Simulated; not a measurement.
A sound run on EuSi (Cmcm), parallel moments (DFT, PBE, PAW with the program's default frozen-core files, scalar-relativistic):

```yaml
crystal:
  lattice:
    - [2.3018191081, -5.5467029939, 0.0]
    - [2.3018191081, 5.5467029939, 0.0]
    - [0.0, 0.0, 3.94654927]
  atoms:
    - { symbol: Eu, position: [0.14181147, 0.85818853, 0.75], spin: 7.0 }
    - { symbol: Eu, position: [0.85818853, 0.14181147, 0.25], spin: 7.0 }
    - { symbol: Si, position: [0.43492788, 0.56507212, 0.75] }
    - { symbol: Si, position: [0.56507212, 0.43492788, 0.25] }
magnetization:
  spin_polarized: true
kpoints:
  mp_grid: { grid: [7, 7, 7] }
scf:
  occupations: { method: fermi_dirac, width: 0.05 }
hamiltonian:
  xc: pbe
  pseudopotentials: { kind: paw }
output:
  forces: true
  stress: true
  eigenvalues: true
  populations: true
  write_density: true
  write_potential: true
  elf: true
  volumetric_format: npy
```

It converged in 13 iterations. Site moments (μB): Eu1 6.76, Eu2 6.76, Si3 -0.04, Si4 -0.04. Cell moment 14.23 μB. Pressure -0.93 GPa.

The input is then changed, output keys apart:

```diff
+basis:
+  ecutrho_ratio: 8
+  xc_grid: 3
+  ecutwfc: "51.4 Ry"
```

How does the run end?

Self-consistency was reached. Free energy -18807.1661 eV against -18807.1576 eV, cell moment 14.23 μB, pressure -0.92 GPa.
```
Eu: projections on atomic orbitals take those of the free atom [Kr 4d10] 4f7 5s2 5p6 5d0 6s2, of charge +0.00 (hamiltonian.pseudopotentials.projection_atoms); the dataset's partial waves leave at most 1.0e-3 of an orbital's norm unspanned inside its sphere
Engine: dft
Pseudopotentials: kind: paw
Pseudopotential: Eu, paw, valence charge 17, recommended cutoff 420 eV (normal), Eu.paw
Pseudopotential: Si, paw, valence charge 4, recommended cutoff 420 eV (normal), Si.paw
Functional definition: PBE
  parameter kappa = 0.804
  parameter beta = 0.06672455060314922
  exchange = pbe_x(kappa = kappa, mu = beta*pi^2/3)
  correlation = pbe_c(beta = beta)
Crystal: 4 atoms, lattice volume = 100.775 Å³
Basis set: ecut = 699.3326265218916 eV, 4227 PW (Γ), exchange–correlation on 225×225×150 points (27 copies of the dense FFT grid, shifted against one another)
Bands: 34, of which v1, the nominal top of the filled ones, is band 21 counted from 1 (20 counted from 0)
Symmetry: 8 space group operations
Space group: Cmcm (ITA 63), of the structure as read, at distance tolerance 4.7e-5 Å
Magnetic group: BNS 63.457 (UNI 555), of the structure as read, at distance tolerance 4.7e-5 Å
k-points: 64 of 343
Non-local potential: Eu, projectors of the file, l = 0: 3, l = 1: 2, l = 2: 2, l = 3: 3
[...]
--- Stress (GPa, compression-positive) ---
       -1.529733       0.000000       0.000000
        0.000000      -0.757946       0.000000
        0.000000       0.000000      -0.461852
  P = ⅓ Tr σ = -0.9165 GPa (-9.165 kbar)
--- Band table (eV; the first three rows and the last of 128) ---
  k-point 0 ↑: bands = ["-30.8087", "-30.7629", "-9.7879", "-9.5982", "-9.5020", "-9.4991", "-9.3520", "-9.3220", "0.4519", "5.0552", "7.8804", "8.1059", "8.5507", "9.3383", "9.8958", "9.9308", "9.9693", "10.0030", "10.0269", "10.0325", "10.0424", "10.0456", "10.0527", "10.0858", "10.1057", "10.1292", "10.1550", "10.2045", "11.0924", "11.6879", "12.6466", "13.1889", "13.5060", "13.5974"]
  k-point 1 ↑: bands = ["-30.8047", "-30.7634", "-9.7626", "-9.5882", "-9.5348", "-9.5013", "-9.3772", "-9.3693", "0.6551", "5.0741", "7.4569", "8.0918", "8.1210", "9.8208", "9.8268", "9.9097", "9.9384", "9.9915", "10.0132", "10.0244", "10.0536", "10.0586", "10.0703", "10.0975", "10.1058", "10.1222", "10.1483", "10.5592", "10.9687", "11.0025", "12.3674", "12.8754", "13.4422", "13.7354"]
  k-point 2 ↑: bands = ["-30.7943", "-30.7657", "-9.6935", "-9.6092", "-9.5628", "-9.5030", "-9.5025", "-9.4204", "1.2441", "4.5811", "6.8061", "8.1914", "8.5710", "9.4432", "9.5969", "9.9307", "9.9492", "9.9820", "10.0018", "10.0087", "10.0474", "10.0641", "10.0872", "10.0993", "10.1232", "10.1249", "10.1326", "10.3165", "10.4039", "10.8357", "12.5346", "12.5947", "13.4854", "14.1198"]
  k-point 63 ↓: bands = ["-27.7210", "-27.7179", "-7.5845", "-7.5581", "-7.2499", "-7.1925", "-7.0864", "-7.0578", "2.4361", "3.5903", "7.0732", "8.1241", "9.0270", "9.4804", "11.2145", "11.6989", "12.5447", "12.7133", "13.0484", "13.1620", "14.3400", "14.4128", "14.7671", "14.7735", "14.7913", "14.8010", "14.8157", "14.8235", "14.8298", "14.8472", "14.9113", "14.9805", "15.0751", "15.1848"]
--- Löwdin populations: 4 sites ---
  site symbol       q [e]    m [muB]
     0     Eu     16.8864     7.1614
     1     Eu     16.8864     7.1614
     2     Si      4.0641    -0.0609
     3     Si      4.0641    -0.0609
  spilling = 0.002354 (of n_electrons = 42.000000)
```

Of two timed runs behind this (inputs of 4 atoms), the shorter took 24 s of wall time and the longer 42 s, on 2 threads of Arm Neoverse V2. Launch command: `dft run input.yaml --threads 2 --pin off --max-ram 6144MiB --backend cpu --events-out ev --progress --plain --runs-dir out`. The hosts were shared with other jobs. The program was a development build.
